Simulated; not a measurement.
**Elastic constants of YTe at 10 GPa (stress–strain coefficients): input and output**

Computed with DFT PBEsol, scalar-relativistic, plane waves, PAW.

Launched with:
```bash
dft run input.yaml --threads 1 --pin off --max-ram 3072MiB --backend cpu --events-out ev --progress --plain --runs-dir out
```

Input (bare energies are in eV):
```yaml
crystal:
  lattice:
    - [0.0, 2.9279955045, 2.9279955045]
    - [2.9279955045, 0.0, 2.9279955045]
    - [2.9279955045, 2.9279955045, 0.0]
  atoms:
    - { symbol: "Y", position: [0.0, 0.0, 0.0] }
    - { symbol: Te, position: [0.5, 0.5, 0.5] }
basis:
  ecutwfc: 420
kpoints:
  mp_grid: { grid: [12, 12, 12] }
hamiltonian:
  xc: pbesol
scf:
  occupations: { method: fermi_dirac, width: 0.15 }
output:
  forces: true
  stress: true
  eigenvalues: true
elastic:
  mode: relaxed_ion
  amplitude: 0.005
```

From the output:
```
--- Elastic constants: 2 strain directions × 4 members + reference (group order 48) ---
  dense FFT box of the reference and of every strained cell: 30×30×30
  strains applied: 11, 23; error gains: componentwise 1.00 (the most a stress slope's error grows in a printed constant), spectral 1.73 (1 for all six strains in a standard setting)
  C = ∂σ_k/∂η_j (tension-positive GPa; Voigt order 11 22 33 23 13 12):
       284.825     20.607     20.607     -0.000      0.000      0.000
        20.607    284.825     20.607      0.000      0.000     -0.000
        20.607     20.607    284.825      0.000      0.000      0.000
        -0.000      0.000      0.000      8.061      0.000     -0.000
         0.000      0.000     -0.000     -0.000      8.061     -0.000
         0.000     -0.000     -0.000     -0.000     -0.000      8.061
  reference stress σ⁰ (GPa):     -9.998     -9.998     -9.998     -0.000     -0.000     -0.000
  C* (energy form; C + prestress term) asymmetry max|C*_kj − C*_jk| = 3.553e-15 GPa — a small one proves nothing (zero by symmetry where the batch's group is 432, −43m or m−3m); a large one is finite-difference/SCF noise where every solve ...
  moduli (Voigt/Reuss/Hill, GPa): K = 108.68/108.68/108.68   G = 57.68/12.91/35.30   E = 95.54   ν = 0.353
  mechanically stable: yes (min eigenvalue of sym C = 8.06 GPa)
  strain η (Voigt 11):  stress-route row diagonal C_11 = 284.83 GPa, energy-path curvature d²(F+E_count+ΔE)/dδ²/Ω₀ = 284.83 GPa
    cells at ±δ against ±2δ: C11 284.94 and 285.28 GPa, apart by 0.12 % of the column's largest entry
         δ    σ_11 (GPa) F (eV) n_scf n_hpsi n_pw
    -1.000e-2     -13.0093      -10699.1761371      10   72391    990   relax 0 steps, max|allowed force component| 2.17e-30 eV/Å
    -5.000e-3     -11.4622      -10699.1952960       4   45070    994   relax 0 steps, max|allowed force component| 1.92e-30 eV/Å
     5.000e-3      -8.6128      -10699.2266660       3   43302   1002   relax 0 steps, max|allowed force component| 2.96e-30 eV/Å
     1.000e-2      -7.3037      -10699.2391251       7   50975   1010   relax 0 steps, max|allowed force component| 6.21e-30 eV/Å
  strain η (Voigt 23):  stress-route row diagonal C_44 = 8.06 GPa, energy-path curvature d²(F+E_count+ΔE)/dδ²/Ω₀ = 13.07 GPa
    cells at ±δ against ±2δ: C44 8.07 and 8.08 GPa, apart by 0.15 % of the column's largest entry
         δ    σ_23 (GPa) F (eV) n_scf n_hpsi n_pw
    -1.000e-2      -0.0808      -10699.2118928       8   98948    998   relax 0 steps, max|allowed force component| 9.23e-29 eV/Å
    -5.000e-3      -0.0403      -10699.2120452       3   74108   1002   relax 0 steps, max|allowed force component| 1.81e-29 eV/Å
     5.000e-3       0.0403      -10699.2120452       3   72885   1002   relax 0 steps, max|allowed force component| 6.71e-30 eV/Å
     1.000e-2       0.0808      -10699.2118928       6   84076    998   relax 0 steps, max|allowed force component| 2.19e-29 eV/Å
```

The run took 81 s on 1 thread of Arm Neoverse V1 (shared host), peak memory 0.52 GiB.

In a metal, frequencies and elastic constants depend on the k mesh and the smearing, soft modes and shear constants most. Other phases may be more stable at this pressure.

The least eigenvalue is 8.1 GPa; in a metal on this mesh the verdict on stability isn't firm within about 20 GPa or a tenth of the bulk modulus.